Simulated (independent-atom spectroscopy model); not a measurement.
## Electron backscattering and penetration of CeMg₃

Material: CeMg₃, density 3.431 g/cm³ (from a cell in the Crystallography Open Database). Simulated by single-scattering Monte Carlo in a thick homogeneous target (6000 tracks per energy, so values carry statistical noise): Dirac partial-wave elastic cross sections of free atoms and continuous slowing down by the Joy-Luo formula, without straggling or secondary electrons. Tracks are followed down to 3 % of the beam energy or 100 eV, whichever is larger.

Beam tilt 70° from the normal.

| beam (keV) | backscatter coefficient | mean exit energy / beam energy | depth holding 99 % of tracks (nm) | median deposition depth (nm) | radius holding 90 % of exits (nm) |
| --- | --- | --- | --- | --- | --- |
| 5 | 0.58 | 0.79 | 260 | 58 | 160 |
| 20 | 0.61 | 0.82 | 2400 | 590 | 1400 |
| 25 | 0.60 | 0.83 | 3400 | 870 | 2000 |

Run: 1.2 s of CPU time on 1 thread of Intel(R) Xeon(R) Processor @ 2.60GHz (shared host), peak memory 0.87 GiB.
